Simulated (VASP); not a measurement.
# ZrO2 (Fm-3m) in VASP: reference runs

How does ZrO2 come out in PBE? The cell is run as given and disturbed.

All numbers are computed with VASP 6.6.1; they aren't measurements. Logs are shortened: lines on timing, memory, paths and dates and some standing lists are left out, and cuts for length are marked.

### Step 1. The structure

It takes space group Fm-3m (No. 225, cubic). The conventional cell has a = 5.090 Å, b = 5.090 Å, c = 5.090 Å, α = 90.00°, β = 90.00°, γ = 90.00°. Zr (site symmetry m-3m) has 8 O at 2.20 Å as nearest neighbours. O (site symmetry -43m) is surrounded by 4 Zr at 2.20 Å.

Measurements of this composition are mostly on another form, of space group No. 14.

### Step 2. Single point, PBE

INCAR reads:

```
PREC = Accurate
ENCUT = 520
EDIFF = 1E-7
ISMEAR = -1
SIGMA = 0.05
LREAL = False
LASPH = True
NELM = 80
ALGO = Normal
ISIF = 2
LWAVE = False
LCHARG = False
GGA = PE
NBANDS = 19
```

KPOINTS reads:

```
Automatic mesh
0
Gamma
  9 9 9
```

POSCAR reads:

```
ZrO2
1.0
    0.0000000000      2.5450727058      2.5450727058
    2.5450727058      0.0000000000      2.5450727058
    2.5450727058      2.5450727058      0.0000000000
Zr O
1 2
Direct
    0.0000000000      0.0000000000      0.0000000000
    0.7500000000      0.7500000000      0.7500000000
    0.2500000000      0.2500000000      0.2500000000
```

Potentials or basis: VASP PAW PBE potentials, release 64 (Zr_sv, O).

Launch:

```sh
cat potpaw_PBE.64/Zr_sv/POTCAR potpaw_PBE.64/O/POTCAR > POTCAR
mpirun -np 1 vasp_std > vasp.out
```

OUTCAR:

```text
PREC = Accurate
   ENCUT = 520
   EDIFF = 1E-7
   ISMEAR = -1
   LREAL = False
   LASPH = True
   NELM = 80
   ISIF = 2
   GGA = PE

 ion  position               nearest neighbor table
   1  0.000  0.000  0.000-   2 2.20   2 2.20   2 2.20   2 2.20   3 2.20   3 2.20   3 2.20   3 2.20

   2  0.750  0.750  0.750-   1 2.20   1 2.20   1 2.20   1 2.20
   3  0.250  0.250  0.250-   1 2.20   1 2.20   1 2.20   1 2.20

  LATTYP: Found a face centered cubic cell.
 ALAT       =     5.0901454116

  Lattice vectors:

 A1 = (   0.0000000000,   2.5450727058,   2.5450727058)
 A2 = (   2.5450727058,   0.0000000000,   2.5450727058)
 A3 = (   2.5450727058,   2.5450727058,   0.0000000000)

Analysis of symmetry for initial positions (statically):
=====================================================================
 Subroutine PRICEL returns:
 Original cell was already a primitive cell.

 Routine SETGRP: Setting up the symmetry group for a
 face centered cubic supercell.

 Subroutine GETGRP returns: Found 48 space group operations
 (whereof 48 operations were pure point group operations)
 out of a pool of 48 trial point group operations.

The static configuration has the point symmetry O_h .

Analysis of symmetry for dynamics (positions and initial velocities):
=====================================================================
 Subroutine PRICEL returns:
 Original cell was already a primitive cell.

 Routine SETGRP: Setting up the symmetry group for a
 face centered cubic supercell.

 Subroutine GETGRP returns: Found 48 space group operations
 (whereof 48 operations were pure point group operations)
 out of a pool of 48 trial point group operations.

The dynamic configuration has the point symmetry O_h .

 Subroutine INISYM returns: Found 48 space group operations
 (whereof 48 operations are pure point group operations),
 and found     1 'primitive' translations

----------------------------------------------------------------------------------------

                                     Primitive cell

  volume of cell :      32.9709

  direct lattice vectors                    reciprocal lattice vectors
     0.000000000  2.545072706  2.545072706    -0.196458042  0.196458042  0.196458042
     2.545072706  0.000000000  2.545072706     0.196458042 -0.196458042  0.196458042
     2.545072706  2.545072706  0.000000000     0.196458042  0.196458042 -0.196458042

  length of vectors
     3.599276338  3.599276338  3.599276338     0.340275310  0.340275310  0.340275310

  position of ions in fractional coordinates (direct lattice)
     0.000000000  0.000000000  0.000000000
     0.750000000  0.750000000  0.750000000
     0.250000000  0.250000000  0.250000000

  ion indices of the primitive-cell ions
   primitive index   ion index
                 1           1
                 2           2
                 3           3

----------------------------------------------------------------------------------------

 KPOINTS: Automatic mesh

Automatic generation of k-mesh.
 Grid dimensions read from file:
 generate k-points for:    9    9    9

 Generating k-lattice:

  Cartesian coordinates                     Fractional coordinates (reciprocal lattice)
    -0.021828671  0.021828671  0.021828671     0.111111111  0.000000000  0.000000000
     0.021828671 -0.021828671  0.021828671     0.000000000  0.111111111  0.000000000
     0.021828671  0.021828671 -0.021828671     0.000000000  0.000000000  0.111111111

  Length of vectors
     0.037808368  0.037808368  0.037808368

  Shift w.r.t. Gamma in fractional coordinates (k-lattice)
     0.000000000  0.000000000  0.000000000

 Subroutine IBZKPT returns following result:
 ===========================================

 Found     35 irreducible k-points:

 Following reciprocal coordinates:
            Coordinates               Weight
  0.000000  0.000000  0.000000      1.000000
  0.111111  0.000000  0.000000      8.000000
  0.222222  0.000000  0.000000      8.000000
  0.333333  0.000000  0.000000      8.000000
  0.444444  0.000000  0.000000      8.000000
  0.111111  0.111111  0.000000      6.000000
[... 27 lines left out ...]
 -0.333333  0.444444  0.111111     24.000000
 -0.333333  0.444444  0.222222     24.000000
   k-points           NKPTS =     35   k-points in BZ     NKDIM =     35   number of bands    NBANDS=     19
   number of dos      NEDOS =    301   number of ions     NIONS =      3
   total plane-waves  NPLWV =  21952
   dimension x,y,z NGX =    28 NGY =   28 NGZ =   28
   dimension x,y,z NGXF=    56 NGYF=   56 NGZF=   56
   ions per type =               1   2
   NGX,Y,Z   is equivalent  to a cutoff of  12.93, 12.93, 12.93 a.u.
   NGXF,Y,Z  is equivalent  to a cutoff of  25.87, 25.87, 25.87 a.u.
 SYSTEM =  unknown system
   PREC   = accura    normal or accurate (medium, high low for compatibility)
   ISTART =      0    job   : 0-new  1-cont  2-samecut
   ICHARG =      2    charge: 1-file 2-atom 10-const
   ISPIN  =      1    spin polarized calculation?
   LNONCOLLINEAR =      F non collinear calculations
   LSORBIT =      F    spin-orbit coupling
   LASPH  =      T    aspherical Exc in radial PAW
   ENCUT  =  520.0 eV  38.22 Ry    6.18 a.u.   6.69  6.69  6.69*2*pi/ulx,y,z
   NELM   =     80;   NELMIN=  2; NELMDL= -5     # of ELM steps
   EDIFF  = 0.1E-06   stopping-criterion for ELM
   LREAL  =      F    real-space projection
   EDIFFG = 0.1E-05   stopping-criterion for IOM
   NSW    =      0    number of steps for IOM
   IBRION =     -1    ionic relax: 0-MD 1-quasi-New 2-CG
   NFREE  =      0    steps in history (QN), initial steepest desc. (CG)
   ISIF   =      2    stress and relaxation
   ISYM   =      2    0-nonsym 1-usesym 2-fastsym
   POTIM  = 0.5000    time-step for ionic-motion
   TEBEG  =    0.0;   TEEND  =   0.0 temperature during run
   PSTRESS=    0.0 pullay stress
   NELECT =      24.0000    total number of electrons
   NUPDOWN=      -1.0000    fix difference up-down
   EMIN   =  10.00;   EMAX   =-10.00  energy-range for DOS
   EFERMI =   0.00;   METHOD = LEGACY
   ISMEAR =    -1;   SIGMA  =   0.05  broadening in eV -4-tet -1-fermi 0-gaus
   EFERMI_NEDOS =   21; number of points for ismear=-14 and -15
   IALGO  =     38    algorithm
   IMIX   =      4    mixing-type and parameters
     AMIX     =   0.40;   BMIX     =  1.00
     AMIX_MAG =   1.60;   BMIX_MAG =  1.00
  volume/ion in A,a.u.               =      10.99        74.17
  Fermi-wavevector in a.u.,A,eV,Ry     =   1.472657  2.782919 29.507224  2.168720
  Thomas-Fermi vector in A             =   2.587645
   LORBIT       =      0    0 simple, 1 ext, 2 COOP (PROOUT), +10 PAW based schemes
   GGA     = PE    functional components
   LHFCALC =     F    Hartree Fock is set to
   AEXX    =    0.0000 exact exchange contribution
   IVDW    =     0    specifies the selected vdW correction
   LEPSILON=     F    determine dielectric tensor
   LRPA    =     F    only Hartree local field effects (RPA)
 non-spin polarized calculation
  energy-cutoff  :      520.00
  volume of cell :       32.97
 maximum number of plane-waves:       907
   NGX = 13   NGY = 13   NGZ = 13

 number of electron      23.9999991 magnetization

 Free energy of the ion-electron system (eV)
  ---------------------------------------------------
  ext. energy  EPLUGINS =         0.00000000
  ---------------------------------------------------
  free energy    TOTEN  =       -28.56057340 eV

  energy without entropy =      -28.56057340  energy(sigma->0) =      -28.56057340

 E-fermi :   8.1714     XC(G=0): -11.7823

 val. band max:        7.1724514409   @ k =  -0.4444   0.4444   0.0000
 cond. band min:      10.5751299854   @ k =   0.0000   0.0000   0.0000
 fundamental gap:      3.4026785444
 Fermi energy:         8.1714449922

 k-point     1 :       0.0000    0.0000    0.0000
  band No.  band energies     occupation
      1     -40.8660      2.00000
      2     -18.6862      2.00000
      3     -18.6862      2.00000
      4     -18.6862      2.00000
      5     -10.9738      2.00000
      6      -8.4160      2.00000
[... 11 lines left out ...]
     18      16.5886      0.00000
     19      21.6062      0.00000

 k-point     2 :       0.1111    0.0000    0.0000
  band No.  band energies     occupation
      1     -40.8605      2.00000
      2     -18.7755      2.00000
      3     -18.6944      2.00000
      4     -18.6944      2.00000
      5     -10.7999      2.00000
      6      -8.5424      2.00000
[... 11 lines left out ...]
     18      16.4047      0.00000
     19      21.3373      0.00000

 k-point     3 :       0.2222    0.0000    0.0000
  band No.  band energies     occupation
      1     -40.8467      2.00000
      2     -18.9888      2.00000
      3     -18.7152      2.00000
      4     -18.7152      2.00000
      5     -10.3942      2.00000
      6      -8.7989      2.00000
[... 11 lines left out ...]
     18      16.1207      0.00000
     19      20.7237      0.00000

 k-point     4 :       0.3333    0.0000    0.0000
  band No.  band energies     occupation
      1     -40.8310      2.00000
      2     -19.2129      2.00000
      3     -18.7387      2.00000
      4     -18.7387      2.00000
      5     -10.0701      2.00000
      6      -8.9074      2.00000
[... 649 lines left out ...]
     18      19.4731      0.00000
     19      21.9752      0.00000

 k-point    34 :      -0.3333    0.4444    0.1111
  band No.  band energies     occupation
      1     -40.8042      2.00000
      2     -19.2778      2.00000
      3     -19.0299      2.00000
      4     -18.8494      2.00000
      5      -9.4243      2.00000
      6      -9.0470      2.00000
[... 11 lines left out ...]
     18      19.6106      0.00000
     19      22.1201      0.00000

 k-point    35 :      -0.3333    0.4444    0.2222
  band No.  band energies     occupation
      1     -40.8048      2.00000
      2     -19.2040      2.00000
      3     -19.0945      2.00000
      4     -18.8532      2.00000
      5      -9.2854      2.00000
      6      -9.1944      2.00000
[... 11 lines left out ...]
     18      19.3132      0.00000
     19      22.7042      0.00000

------------------------ aborting loop because EDIFF is reached ----------------------------------------

  FORCE on cell =-STRESS in cart. coord.  units (eV):
  Direction    XX          YY          ZZ          XY          YZ          ZX
  --------------------------------------------------------------------------------------
  -------------------------------------------------------------------------------------
  Total        0.8262088      0.8262088      0.8262088      0.0000000      0.0000000     -0.0000000
  in kB       40.1485477     40.1485477     40.1485477      0.0000000      0.0000000     -0.0000000
  external PRESSURE =      40.1485477 kB  Pullay stress =       0.0000000 kB

 VOLUME and BASIS-vectors are now :
 -----------------------------------------------------------------------------
  energy-cutoff  :      520.00
  volume of cell :       32.97
      direct lattice vectors                 reciprocal lattice vectors
     0.000000000  2.545072706  2.545072706    -0.196458042  0.196458042  0.196458042
     2.545072706  0.000000000  2.545072706     0.196458042 -0.196458042  0.196458042
     2.545072706  2.545072706  0.000000000     0.196458042  0.196458042 -0.196458042

 POSITION                                       TOTAL-FORCE (eV/Angst)
 -----------------------------------------------------------------------------------
      0.00000      0.00000      0.00000        -0.000000      0.000000      0.000000
      3.81761      3.81761      3.81761        -0.000000     -0.000000      0.000000
      1.27254      1.27254      1.27254         0.000000      0.000000     -0.000000
 -----------------------------------------------------------------------------------
    total drift:                                0.000000      0.000000      0.000000

  FREE ENERGIE OF THE ION-ELECTRON SYSTEM (eV)
  ---------------------------------------------------
  free  energy   TOTEN  =       -28.5605733998 eV

  energy  without entropy=      -28.5605733997  energy(sigma->0) =      -28.56057340
```

Wall time 44 s (1 thread of Intel Xeon Platinum 8375C at 2.90GHz (Ice Lake), shared host); peak memory 0.16 GiB.

What came out:

* Free energy: -28.5606 eV
* Pressure: 4.0 GPa
* Band gap on the k mesh: 3.40 eV, indirect (least direct gap 3.88 eV)

Caveat: an odd mesh through Γ misses points on the zone boundary, where band edges often lie.

### Step 3. Single point, PBE (atoms moved at random, drawn with an rms of 0.05 Å)

INCAR reads:

```
SYSTEM = ZrO2
ALGO = Normal
EDIFF = 1E-7
ENCUT = 520
GGA = PE
ISIF = 2
ISMEAR = -1
LASPH = .True.
LCHARG = .False.
LREAL = .False.
LWAVE = .False.
NBANDS = 19
NELM = 100
PREC = Accurate
SIGMA = 0.05
```

KPOINTS reads:

```
k-points
0
Gamma
  9 9 9
  0 0 0
```

POSCAR reads:

```
ZrO2
1.0
    0.0000000000      2.5450727058      2.5450727058
    2.5450727058      0.0000000000      2.5450727058
    2.5450727058      2.5450727058      0.0000000000
Zr O
1 2
Direct
   -0.0118510000     -0.0039070000      0.0185300000
    0.7556170000      0.7553260000      0.7341640000
    0.2543220000      0.2609010000      0.2334010000
```

Potentials or basis: VASP PAW PBE potentials, release 64 (Zr_sv, O).

Launch:

```sh
cat potpaw_PBE.64/Zr_sv/POTCAR potpaw_PBE.64/O/POTCAR > POTCAR
mpirun -np 1 vasp_std > vasp.out
```

OUTCAR:

```text
SYSTEM = ZrO2
   EDIFF = 1E-7
   ENCUT = 520
   GGA = PE
   ISIF = 2
   ISMEAR = -1
   LASPH = .True.
   LREAL = .False.
   NELM = 100
   PREC = Accurate

 ion  position               nearest neighbor table
   1  0.988  0.996  0.019-   2 2.10   3 2.16   3 2.16   3 2.19   2 2.23   2 2.23   2 2.26   3 2.31

   2  0.756  0.755  0.734-   1 2.10   1 2.23   1 2.23   1 2.26
   3  0.254  0.261  0.233-   1 2.16   1 2.16   1 2.19   1 2.31

  LATTYP: Found a face centered cubic cell.
 ALAT       =     5.0901454116

  Lattice vectors:

 A1 = (   0.0000000000,   2.5450727058,   2.5450727058)
 A2 = (   2.5450727058,   0.0000000000,   2.5450727058)
 A3 = (   2.5450727058,   2.5450727058,   0.0000000000)

Analysis of symmetry for initial positions (statically):
=====================================================================
 Subroutine PRICEL returns:
 Original cell was already a primitive cell.

 Routine SETGRP: Setting up the symmetry group for a
 face centered cubic supercell.

 Subroutine GETGRP returns: Found  1 space group operations
 (whereof  1 operations were pure point group operations)
 out of a pool of 48 trial point group operations.

The static configuration has the point symmetry C_1 .

Analysis of symmetry for dynamics (positions and initial velocities):
=====================================================================
 Subroutine PRICEL returns:
 Original cell was already a primitive cell.

 Routine SETGRP: Setting up the symmetry group for a
 face centered cubic supercell.

 Subroutine GETGRP returns: Found  1 space group operations
 (whereof  1 operations were pure point group operations)
 out of a pool of 48 trial point group operations.

The dynamic configuration has the point symmetry C_1 .

 Subroutine INISYM returns: Found  1 space group operations
 (whereof  1 operations are pure point group operations),
 and found     1 'primitive' translations

----------------------------------------------------------------------------------------

                                     Primitive cell

[... 139 lines left out ...]
  volume/ion in A,a.u.               =      10.99        74.17
  Fermi-wavevector in a.u.,A,eV,Ry     =   1.472657  2.782919 29.507224  2.168720
  Thomas-Fermi vector in A             =   2.587645
   LORBIT       =      0    0 simple, 1 ext, 2 COOP (PROOUT), +10 PAW based schemes
   GGA     = PE    functional components
   LHFCALC =     F    Hartree Fock is set to
   AEXX    =    0.0000 exact exchange contribution
   IVDW    =     0    specifies the selected vdW correction
   LEPSILON=     F    determine dielectric tensor
   LRPA    =     F    only Hartree local field effects (RPA)
 non-spin polarized calculation
  energy-cutoff  :      520.00
  volume of cell :       32.97
 maximum number of plane-waves:       907
   NGX = 13   NGY = 13   NGZ = 13

 number of electron      24.0000000 magnetization

 Free energy of the ion-electron system (eV)
  ---------------------------------------------------
  ext. energy  EPLUGINS =         0.00000000
  ---------------------------------------------------
  free energy    TOTEN  =       -28.53108085 eV

  energy without entropy =      -28.53108085  energy(sigma->0) =      -28.53108085

 E-fermi :   8.3486     XC(G=0): -11.7779

 val. band max:        7.1930523923   @ k =   0.4444   0.0000  -0.4444
 cond. band min:      10.6698060880   @ k =   0.0000   0.0000   0.0000
 fundamental gap:      3.4767536957
 Fermi energy:         8.3485731743

 k-point     1 :       0.0000    0.0000    0.0000
  band No.  band energies     occupation
      1     -40.8408      2.00000
      2     -18.6853      2.00000
      3     -18.6668      2.00000
      4     -18.6645      2.00000
      5     -10.9719      2.00000
      6      -8.4630      2.00000
[... 857 lines left out ...]
      6      -9.0006      2.00000
[... 11 lines left out ...]
     18      16.8140      0.00000
     19      20.7587      0.00000

 [... further k-points ...]

------------------------ aborting loop because EDIFF is reached ----------------------------------------

  FORCE on cell =-STRESS in cart. coord.  units (eV):
  Direction    XX          YY          ZZ          XY          YZ          ZX
  --------------------------------------------------------------------------------------
  -------------------------------------------------------------------------------------
  Total        1.0706706      1.0717484      1.0623184      0.0121038     -0.1928943     -0.0995527
  in kB       52.0278514     52.0802233     51.6219855      0.5881703     -9.3734482     -4.8376341
  external PRESSURE =      51.9100201 kB  Pullay stress =       0.0000000 kB

 VOLUME and BASIS-vectors are now :
 -----------------------------------------------------------------------------
  energy-cutoff  :      520.00
  volume of cell :       32.97
      direct lattice vectors                 reciprocal lattice vectors
     0.000000000  2.545072706  2.545072706    -0.196458042  0.196458042  0.196458042
     2.545072706  0.000000000  2.545072706     0.196458042 -0.196458042  0.196458042
     2.545072706  2.545072706  0.000000000     0.196458042  0.196458042 -0.196458042

 POSITION                                       TOTAL-FORCE (eV/Angst)
 -----------------------------------------------------------------------------------
      2.58229      2.56207      5.05004        -0.300887     -0.258626      0.409153
      3.79086      3.79160      3.84546         0.334833      0.167810     -0.158827
      1.25803      1.24129      1.31128        -0.033946      0.090816     -0.250326
 -----------------------------------------------------------------------------------
    total drift:                               -0.000165      0.000146     -0.000119

  FREE ENERGIE OF THE ION-ELECTRON SYSTEM (eV)
  ---------------------------------------------------
  free  energy   TOTEN  =       -28.5310808547 eV

  energy  without entropy=      -28.5310808547  energy(sigma->0) =      -28.53108085
```

stdout:

```text
POSCAR found type information on POSCAR ZrO
 POSCAR found :  2 types and       3 ions
 scaLAPACK will be used
 LDA part: xc-table for (Slater+PW92), standard interpolation
 POSCAR, INCAR and KPOINTS ok, starting setup
 FFT: planning ... GRIDC
 FFT: planning ... GRID_SOFT
 FFT: planning ... GRID
 WAVECAR not read
 entering main loop
```

It took 5.3 min on 1 thread of Intel Xeon Platinum 8375C at 2.90GHz (Ice Lake), shared host; peak memory 0.32 GiB.

Results:

```yaml
Free_energy: -28.5311 eV
Pressure: 5.2 GPa
Largest_force: 0.570 eV/Å
Band_gap_on_the_k_mesh: 3.48 eV, indirect (least direct gap 3.92 eV)
```

Forces in eV/Å, atoms in the order of the input:
```
Zr  -0.301 -0.259  0.409
O    0.335  0.168 -0.159
O   -0.034  0.091 -0.250
```

Levels at points of the mesh, in eV from the valence-band top:
| k point | band 9 | band 10 | band 11 | band 12 | band 13 | band 14 | band 15 | band 16 |
| --- | --- | --- | --- | --- | --- | --- | --- | --- |
| (0.00, 0.00, 0.00) | -5.15 | -0.63 | -0.58 | -0.52 | 3.48 | 3.54 | 6.58 | 9.33 |

Caveat: an odd mesh through Γ misses points on the zone boundary, where band edges often lie.
